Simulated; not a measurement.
**TiMo under changes of volume**

One of the cells (15.989 Å³/atom); the others are scaled copies at fixed shape and fractional positions:

```xyz
2
Lattice="1.5936 -2.3604 0.0000 1.5936 2.3604 0.0000 0.0000 0.0000 4.2507" Properties=species:S:1:pos:R:3 pbc="T T T"
Mo    0.0000    0.0000    0.0000
Ti    1.5936    0.0000    2.1254
```

The cell comes from a database or a generator and needn't be the stable form of this composition.

- Program: an electronic-structure code
- Functional: r2SCAN
- Potentials or basis: built-in PAW
- Cutoff: 500 eV (not typed: the program's choice for these potentials)
- k mesh: 10 × 10 × 6
- Occupations: fermi-dirac, width 0.05 eV
- Spin: no spin polarisation

| volume (Å³/atom) | energy over the lowest point (meV/atom) | pressure (GPa) |
| --- | --- | --- |
| 15.030 | 23.17 | 10.2 |
| 15.350 | 7.36 | 5.8 |
| 15.669 | 0.00 | 1.7 |
| 15.989 | ? | ? |
| 16.309 | 7.80 | -5.3 |
| 16.629 | 21.64 | -8.4 |
| 16.948 | 41.32 | -11.1 |

Problem. What does the run at 15.989 Å³/atom give?

Solution. Energy over the lowest point 0.37 meV/atom; pressure -2.0 GPa.

Worked out: A Birch-Murnaghan fit of order 3 (a polynomial in V^(-2/3)) to the other rows has its minimum at 15.81 Å³/atom with B0 = V·E''(V) = 184 GPa and B' = 3.5 at fixed shape and positions, which overstates the stiffness. It gives 0.37 meV/atom at 15.989 Å³/atom, against the run's 0.37, and -dE/dV = -2.0 GPa, against -2.0.

Energies are extrapolated to zero smearing.

Caveats: the PAW data sets come from PBE, with cores solved anew for the run's functional, which leaves a small shift of forces and pressure.

Run times: 7 timed runs behind this (r2SCAN single point; inputs of 2 atoms) took 4 to 5.2 s of wall time each (median 4.8 s), on 2 threads of Arm Neoverse V2. Launch command: `dft run input.yaml --threads 2 --pin off --max-ram 5632MiB --backend cpu --events-out ev --progress --plain --runs-dir out`. The hosts were shared with other jobs. The program was a development build.
